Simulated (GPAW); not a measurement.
Crystal: ZrSe2.

```xyz
3
Lattice="3.7980 0.0000 0.0000 -1.8990 3.2892 0.0000 0.0000 0.0000 6.1920" Properties=species:S:1:pos:R:3 pbc="T T T"
Zr    0.0000    0.0000    0.0000
Se    1.8990    1.0964    4.6440
Se    0.0000    2.1928    1.5480
```

```yaml
Program: GPAW 26.7.0
Task: relaxation of cell and atoms
Functional: PBEsol
Potentials_or_basis: PAW data sets generated in the run's folder for this functional
Cutoff: 600 eV
Basis: pw
k_mesh: 8 × 8 × 5
Occupations: fermi-dirac, width 0.05 eV
Spin: no spin polarisation
```

At the start: pressure -1.4 GPa; volume 25.78 Å³/atom.

Task: How do energy, volume and symmetry change on relaxing?

Result: Over 8 steps the energy falls by 6.6 meV/atom and the volume is 24.87 Å³/atom (-3.6 %); space group P-3m1 (No. 164, to 0.05 Å).

The path:
| step | energy change (eV) | largest force (eV/Å) | pressure (GPa) | volume (Å³) |
| --- | --- | --- | --- | --- |
| 1 | 0.0000 | 0.0655 | -1.39 | 77.35 |
| 2 | -0.0022 | 0.0789 | -1.25 | 77.18 |
| 3 | -0.0060 | 0.1018 | -0.97 | 76.85 |
| 4 | -0.0103 | 0.1265 | -0.63 | 76.41 |
| 5 | -0.0143 | 0.1417 | -0.27 | 75.91 |
| 6 | -0.0174 | 0.1356 | 0.01 | 75.41 |
| 7 | -0.0194 | 0.1007 | 0.14 | 74.97 |
| 8 | -0.0199 | 0.0387 | 0.10 | 74.60 |

Final structure:
```cif
data_structure
_symmetry_space_group_name_H-M 'P 1'
_symmetry_Int_Tables_number 1
_cell_length_a 3.7218
_cell_length_b 3.7218
_cell_length_c 6.2188
_cell_angle_alpha 90.000
_cell_angle_beta 90.000
_cell_angle_gamma 120.000
_cell_volume 74.60
loop_
_atom_site_label
_atom_site_type_symbol
_atom_site_fract_x
_atom_site_fract_y
_atom_site_fract_z
_atom_site_occupancy
Zr1 Zr 0.00000 0.00000 0.00000 1
Se1 Se 0.66667 0.33333 0.74481 1
Se2 Se 0.33333 0.66667 0.25519 1
```

Caveat: the real-space grid changes only in steps as the cell moves; this functional lacks dispersion, which binds the layers, so the pressure and a relaxed spacing across them are unreliable.

Time and hardware: the PBEsol cell relaxation behind this (3 atoms in its input) took 6 min (wall time) on one thread of Arm Neoverse V1. The host was shared with other jobs, which can slow a run.
